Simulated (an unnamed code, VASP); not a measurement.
# TiNi: VASP beside the unnamed code

The input INCAR:

```
ALGO = Normal
EDIFF = 1E-7
ENCUT = 520
GGA = PE
ISIF = 2
ISMEAR = -1
ISPIN = 2
LASPH = T
LCHARG = F
LMAXMIX = 4
LORBIT = 11
LREAL = F
LWAVE = F
MAGMOM = 1 1 1 1
NBANDS = 34
NELM = 100
PREC = Accurate
SIGMA = 0.05
```

KPOINTS

```
k-points
0
Gamma
  9 7 6
```

Contents of POSCAR:

```
TiNi
1.0
    2.8837000000      0.0000000000      0.0000000000
    0.0000000000      4.1062000000      0.0000000000
   -0.6445746915      0.0000000000      4.6226773873
Ni Ti
2 2
Direct
    0.0608580000      0.7601770000      0.1736790000
    0.9583100000      0.2428890000      0.8299280000
    0.5762890000      0.2449520000      0.2760150000
    0.4038650000      0.7445350000      0.7096170000
```

The input input.yaml:

```yaml
crystal:
  lattice:
    - [2.8837, 0.0, 0.0]
    - [0.0, 4.1062, 0.0]
    - [-0.6445746915, 0.0, 4.6226773873]
  atoms:
    - { symbol: Ni, position: [0.060858, 0.760177, 0.173679], spin: 1.0 }
    - { symbol: Ni, position: [0.95831, 0.242889, 0.829928], spin: 1.0 }
    - { symbol: Ti, position: [0.576289, 0.244952, 0.276015], spin: 1.0 }
    - { symbol: Ti, position: [0.403865, 0.744535, 0.709617], spin: 1.0 }
hamiltonian:
  xc: pbe
  pseudopotentials: { kind: paw }
magnetization:
  spin_polarized: true
kpoints:
  mp_grid: { grid: [9, 7, 6] }
scf:
  occupations: { method: fermi_dirac, width: 0.05 }
output:
  forces: true
  stress: true
  eigenvalues: true
```

Change from the starting cell: atoms moved at random, drawn with an rms of 0.05 Å.

Alike in both runs: task single point; functional PBE; k mesh 9 × 7 × 6; occupations fermi-dirac, width 0.05 eV; collinear spin, ferromagnetic start.

|  | VASP | unnamed code |
| --- | --- | --- |
| version | VASP 6.6.1 | unnamed code |
| potentials or method | VASP PAW PBE potentials, release 64 (Ni, Ti_sv) | unnamed-code PAW |
| plane-wave cutoff (eV) | 520 | 420 |
| valence electrons in the cell | 44 | 60 |

VASP gave:

* gap on the k mesh at the Fermi level (eV): none
* pressure (GPa): 1.1
* largest component of the traceless stress (GPa): 1.25
* rms of the force components (eV/Å): 0.233
* net moment per atom (μB): 0.00

Which values does the unnamed code return?

gap on the k mesh at the Fermi level (eV): none; pressure (GPa): 1.3; largest component of the traceless stress (GPa): 1.25; rms of the force components (eV/Å): 0.233; net moment per atom (μB): 0.00.

Atom by atom the forces differ by 0.003 eV/Å (rms over components). A gap of «none» marks a metal or a gap that the smearing closes. The two sets of potentials don't hold the same shells in valence.

Caveats: the starting moments weren't kept (unnamed code).

Cost of the runs:

- unnamed code: 29 s of wall time on 2 threads of an Intel Xeon Platinum 8581C (Emerald Rapids), started by `dft run input.yaml --threads 2 --pin off --max-ram 5120MiB --backend cpu --events-out ev --progress --plain --runs-dir out`.

Each time is that of a single run on a shared host, so it is rough. A run may also have computed things that aren't shown. The unnamed code was a development build.
